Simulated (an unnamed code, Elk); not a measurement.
Ge: strain and displacement

```xyz
2
Lattice="0.0000 2.8288 2.8288 2.8288 0.0000 2.8288 2.8288 2.8288 0.0000" Properties=species:S:1:pos:R:3 pbc="T T T"
Ge    2.8288    2.8288    2.8288
Ge    4.2432    4.2432    4.2432
```

Atom numbers follow the list: Ge1, Ge2.

Structure: COD 9011050, as refined from experiment and not relaxed.

Method: DFT, PBE, all-electron APW+lo, Dirac cores, scalar-relativistic bands in Elk 11.2.3 with local patches.

Settings: a Γ-centred 10×10×10 k mesh, Fermi–Dirac smearing of 0.0544 eV, R·Kmax = 8 on the mean sphere radius, lmax = 10, no spin polarisation; the unnamed code's LAPW agrees with Elk's plain run of this crystal within 0.15 eV in the gap (where the two part, Elk's levels and gaps are left out).

Semilocal functionals give too small gaps.

x, y and z are the Cartesian axes of the cell as listed; fractional coordinates follow a strain, and an engineering shear is twice the off-diagonal strain component.

Vzz stands for the principal value of largest size of the field-gradient tensor, whatever its axis.

With atom 1 (Ge) moved by (0.0700, 0.0000, 0.0000) Å: Vzz in 10²¹ V/m²: Ge1 0 → -1.32 (η = 0.96).

Task: With this change (equal xy, yz and zx engineering shear strains of -1.5 %), what becomes of the field gradients?

Result: Vzz in 10²¹ V/m²: Ge1 0 → -1.50 (η = 0.00).

With xy engineering shear strain of -4 %: Vzz in 10²¹ V/m²: Ge1 0 → -1.98 (η = 0.98).

With equal xy, yz and zx engineering shear strains of -3 %: Vzz in 10²¹ V/m²: Ge1 0 → -3.04 (η = 0.00).

With equal xy, yz and zx engineering shear strains of -1 %: Vzz in 10²¹ V/m²: Ge1 0 → -1.00 (η = 0.00).

With equal xy, yz and zx engineering shear strains of +2 %: Vzz in 10²¹ V/m²: Ge1 0 → 1.94 (η = 0.00).

Task: With this change (equal xy, yz and zx engineering shear strains of -2 %), what becomes of the field gradients?

Result: Vzz in 10²¹ V/m²: Ge1 0 → -2.01 (η = 0.00).

Task: With this change (equal xy, yz and zx engineering shear strains of +3 %), what becomes of the field gradients?

Result: Vzz in 10²¹ V/m²: Ge1 0 → 2.89 (η = 0.00).

Wall times with 2 atoms in the input: unnamed code, 29 s, on one thread of Arm Neoverse N1 or Arm Neoverse V1 (where recorded). The times give a sense of scale. Some hosts were shared with other jobs. The unnamed code was a development build.
